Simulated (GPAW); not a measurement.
Write an ASE script for GPAW 26.7.0 that does the following.

```yaml
Task: equation of state
Functional: MS2
Potentials_or_basis: GPAW PAW data sets (gpaw-data 1.2.1)
Cutoff: 800 eV
Basis: pw
k_mesh: 7 × 7 × 7
Occupations: fermi-dirac, width 0.05 eV
Spin: no spin polarisation
Maxiter: 150
Eos_scales: "[0.94, 0.96, 0.98, 1.0, 1.02, 1.04, 1.06]"
```

The structure of CaF2 (Fluorite) lies in CaF2.xyz:

```xyz
3
Lattice="0.0000000000 2.7310000000 2.7310000000 2.7310000000 0.0000000000 2.7310000000 2.7310000000 2.7310000000 0.0000000000" Properties=species:S:1:pos:R:3 pbc="T T T"
Ca     0.0000000000      0.0000000000      0.0000000000
F      4.0965000000      4.0965000000      4.0965000000
F      1.3655000000      1.3655000000      1.3655000000
```

One way to write it, as run:

run.py

```python
from ase.eos import EquationOfState
from ase.io import Trajectory, read
from ase.units import GPa
from gpaw import GPAW, PW

atoms = read('CaF2.xyz')

traj = Trajectory('eos.traj', 'w')
volumes, energies = [], []
for x in [0.94, 0.96, 0.98, 1.0, 1.02, 1.04, 1.06]:
    a = atoms.copy()
    a.set_cell(atoms.cell * x**(1 / 3), scale_atoms=True)
    calc = GPAW(mode=PW(800),
                xc='MGGA_X_MS2+GGA_C_REGTPSS',
                kpts={'size': (7, 7, 7), 'gamma': True},
                occupations={'name': 'fermi-dirac', 'width': 0.05},
                nbands=22,
                convergence={'density': 1e-05, 'energy': 1e-05},
                maxiter=150,
                txt=f'eos-{x:.2f}.txt')
    a.calc = calc
    energies.append(a.get_potential_energy(force_consistent=True))
    volumes.append(a.get_volume())
    p = -a.get_stress()[:3].mean() / GPa
    calc.write(f'eos-{x:.2f}.gpw')
    traj.write(a)
    print(f'{x:.2f} {volumes[-1]:10.4f} A^3 {energies[-1]:14.6f} eV {p:9.3f} GPa', flush=True)

v0, e0, B = EquationOfState(volumes, energies, eos='birchmurnaghan').fit()
print(f'V0 = {v0:.4f} A^3, E0 = {e0:.6f} eV, B0 = {B / GPa:.2f} GPa')
```

Potentials or basis: GPAW PAW data sets (gpaw-data 1.2.1), pw.

Command:

```bash
$ OMP_NUM_THREADS=1 python run.py
```

It gave:

| Item | Value |
| --- | --- |
| Equilibrium volume | 13.57 Å³/atom (rough: see the caveat) |
| Bulk modulus | 85 GPa (rough) |

Caveat: the PAW data sets were made with another functional, which shifts forces and pressure a little.

Wall time 6 min on 1 thread of Arm Neoverse V2, on a shared host, peak memory 0.57 GiB.
